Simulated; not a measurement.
## YSb: the effect of functional

YSb:

```xyz
2
Lattice="0.0000 3.1357 3.1357 3.1357 0.0000 3.1357 3.1357 3.1357 0.0000" Properties=species:S:1:pos:R:3 pbc="T T T"
Sb    0.0000    0.0000    0.0000
Y     3.1357    3.1357    3.1357
```

The cell isn't the ideal one: volume scaled by 1.04.

Alike in all runs:

| Property | Result |
| --- | --- |
| Program | unnamed code |
| Task | single point |
| Potentials or basis | built-in PAW |
| k mesh | 8 × 8 × 8 |
| Occupations | fermi-dirac, width 0.05 eV |
| Spin | no spin polarisation |

```csv
functional,cutoff,pressure (GPa)
LDA,420 eV (not typed: the program's choice for these potentials),?
PBEsol,420 eV (not typed: the program's choice for these potentials),-4.2
r2SCAN,500 eV (not typed: the program's choice for these potentials),-1.8
```

Task: What does the run with functional LDA give?

Result: Pressure -5.8 GPa.

Caveats: the PAW data sets come from PBE, with cores solved anew for the run's functional, which leaves a small shift of forces and pressure.

Timing: 3 timed runs behind this (inputs of 2 atoms) needed 0.64 to 3.2 s of wall time each, on 1 to 2 threads of Intel Xeon 6975P-C (Granite Rapids) or Intel Xeon at 2.3 GHz. The hosts were shared, and the program was a development build.
